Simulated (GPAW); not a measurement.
Runs of GPAW 26.7.0 on GaN. Symmetry: P6_3mc, No. 186, hexagonal system. Conventional cell: a = 3.180 Å, b = 3.180 Å, c = 5.166 Å, α = 90.00°, β = 90.00°, γ = 120.00°. Ga (site symmetry 3m) has 4 N at 1.94 to 1.95 Å as nearest neighbours. Around N (site symmetry 3m) lie 4 Ga at 1.94 to 1.95 Å. 

```tsv
task	level	potentials or basis	spin	cell	band path	band points	spin axis theta (degrees)	spin axis phi (degrees)	soc after scf	gap on the mesh (eV)	pressure (GPa)	relaxed volume (Å³/atom)	largest force (eV/Å)
band structure	LDA	the program's PAW data sets (release 1.2.1) made for this functional, pw	SOC, no magnetisation	as given	GMKGALHA,LM,KH	80	0	0	second variation	2.11	3.3	-	(b)
relaxation of cell and atoms	PBEint	PAW data sets generated in the run's folder for this functional, pw	off	relaxed	-	-	-	-	-	1.68	-0.1	(c)	-
relaxation of cell and atoms	TPSS	GPAW PAW data sets (gpaw-data 1.2.1), pw	off	relaxed to 20 GPa	-	-	-	-	-	2.11	20.0	-	-
relaxation of cell and atoms	r4SCAN	GPAW PAW data sets (gpaw-data 1.2.1), pw	off	relaxed	-	-	-	-	-	2.31	0.0	11.64	0.01
band structure	SOGGA	PAW data sets generated in the run's folder for this functional, pw	SOC, no magnetisation	as given	GMKGALHA,LM,KH	60	54.7	45	second variation	2.03	9.0	-	(a)
```

Alike in all rows: k mesh 7 × 7 × 4; cutoff (eV) 800; smearing fermi-dirac 0.05 eV.

Question: Fill in the values left out.

Answer: (a) 0.18; (b) 0.17; (c) 11.93.

Caveats: the data sets keep Ga 3d, Li 1s and Be 1s frozen, and some such compounds lay over 1.5 % in volume off other programs; the real-space grid changes only in steps as the cell moves (some runs); spin-orbit coupling was added after a scalar SCF, so levels and gaps hold it while energy, forces, pressure and moments don't (some runs); this program's spin-orbit splittings come out too wide for heavy elements (some runs); the PAW data sets were made with another functional, which shifts forces and pressure a little (some runs).

A k mesh can miss the band edges, and rows without SOC leave out spin-orbit coupling on Ga.

Runs at the PBE level aren't shown here.

Wall time of the runs with 4 atoms in the input: SOGGA band structure, 57 s; LDA band structure, 63 s; PBEint cell relaxation, 2.6 min; TPSS cell relaxation, 9.3 min; r4SCAN cell relaxation, 39 min. They ran on one thread of Arm Neoverse V1. This isn't a like-for-like benchmark. The hosts were shared, so the times are rough.
